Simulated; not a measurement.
# AlRh: what symmetry allows forces and stress to be

```
Al Rh
1.0
     2.90357    0.02977    0.01173
     0.02977    2.90357   -0.01173
     0.01173   -0.01173    2.89967
Al Rh
1 1
Cartesian
  -0.0209 -0.0209 0.0000
  1.4934 1.4817 1.4498
```

The calculation used an electronic-structure code, DFT PBEsol, scalar-relativistic, plane waves, PAW.

Cutoff 420 eV; k points 12×12×12 on the computed 2-atom cell (Γ-centred); Gaussian smearing, width 0.10 eV; no spin polarisation.

This distorted cell has space group C2, with 2 operations.

Without a calculation: in which directions can each atom feel a force?

A force must be left unchanged by every operation that keeps its atom in place, so it lies in the space that those operations leave fixed. Atoms that the group maps onto each other feel forces of one size.
```json
{"atom": "Al1", "site symmetry": "2", "operations at the site": "2", "equivalent to atom": "1", "allowed force (Cartesian)": "along (0.71, 0.71, 0.00)"}
{"atom": "Rh2", "site symmetry": "2", "operations at the site": "2", "equivalent to atom": "2", "allowed force (Cartesian)": "along (0.71, 0.71, 0.00)"}
```

That leaves 2 independent force components of 6, tied by 1 condition that the forces sum to zero, so 1 remains. A relaxation in this cell that keeps the symmetry moves the atoms in these directions alone.

And the stress tensor?

It must be invariant under the point group, which leaves 4 independent components: xx = yy. Further linear relations between components hold in this frame.

Do the computed values obey this?

Yes. Forces (eV/Å):
```
Al1  0.336  0.336  0.000
Rh2 -0.336 -0.336  0.000
```

Stress (GPa, compression positive, xx yy zz yz xz xy): 18.08 18.08 18.55 1.32 -1.32 -2.87. The program imposes the same operations on density, forces and stress, so this confirms the analysis and is no independent test of the calculation.

Timing: the PBEsol single point behind this (2 atoms in its input) took 15 s on one thread (processor not recorded). The program was a development build.
